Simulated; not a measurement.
## How much do the gradients of Cs2MgFeC6N6 depend on the method?

Cell: a Materials Project structure (computed, not necessarily an observed phase), taken as it stands.

```cif
data_Cs2MgFeC6N6
_symmetry_space_group_name_H-M 'Fm-3m'
_symmetry_Int_Tables_number 225
_cell_length_a 10.4749
_cell_length_b 10.4749
_cell_length_c 10.4749
_cell_angle_alpha 90.000
_cell_angle_beta 90.000
_cell_angle_gamma 90.000
loop_
_atom_site_label
_atom_site_type_symbol
_atom_site_symmetry_multiplicity
_atom_site_Wyckoff_symbol
_atom_site_fract_x
_atom_site_fract_y
_atom_site_fract_z
Cs Cs 8 c 0.2500 0.2500 0.2500
Mg Mg 4 b 0.5000 0.5000 0.5000
Fe Fe 4 a 0.0000 0.0000 0.0000
C C 24 e 0.5000 0.8203 0.5000
N N 24 e 0.5000 0.5000 0.7076
```

One atom of each set is listed; the run and its k-mesh use a cell of 16 atoms with edges of 7.41, 7.41, 7.41 Å.

First run. The numbers come from a DFT calculation (PBE, plane waves and PAW, scalar-relativistic, collinear spin, 420 eV cutoff, Γ-centred 6×6×6 k-points, Fermi–Dirac smearing 0.05 eV). Start moments as typed (μB): 3 on each Fe, none on the rest.

| site | V_zz (10²¹ V/m²) | η |
| --- | --- | --- |
| C | -5.67 | 0.00 |
| N | -5.50 | 0.00 |

Second run. The same atoms and settings, except that the functional is r2SCAN and the cutoff is 500 eV.

(1) Given the first result, estimate the second.

Results:

(1) 

| site | V_zz | η | change of V_zz |
| --- | --- | --- | --- |
| C | -6.20 | 0.00 | -0.53 |
| N | -5.82 | 0.00 | -0.32 |

The largest change of V_zz is on C, from -5.67 to -6.20. In per cent, |V_zz| changes by +9 on C, +6 on N (all sites that start above 0.5). Sites without a gradient aren't listed.

The start moments die out, and the run ends without spin.
For the first run: The largest force is 0.4 eV/Å, so the atoms aren't at the calculated equilibrium and relaxing them would move these values.
For the second run: The largest force is 1.3 eV/Å, so the atoms aren't at the calculated equilibrium and relaxing them would move these values. The program didn't check the stability of this electronic state in full, so a lower one may lie near.

Timing: of two timed runs behind this (inputs of 16 atoms), the shorter needed 71 s of wall time and the longer 3.4 min, on one thread of Arm Neoverse V2. Launch command: `dft run input.yaml --threads 1 --pin off --max-ram 2560MiB --backend cpu --events-out ev --progress --plain --runs-dir out`. The hosts were shared, and the program was a development build.
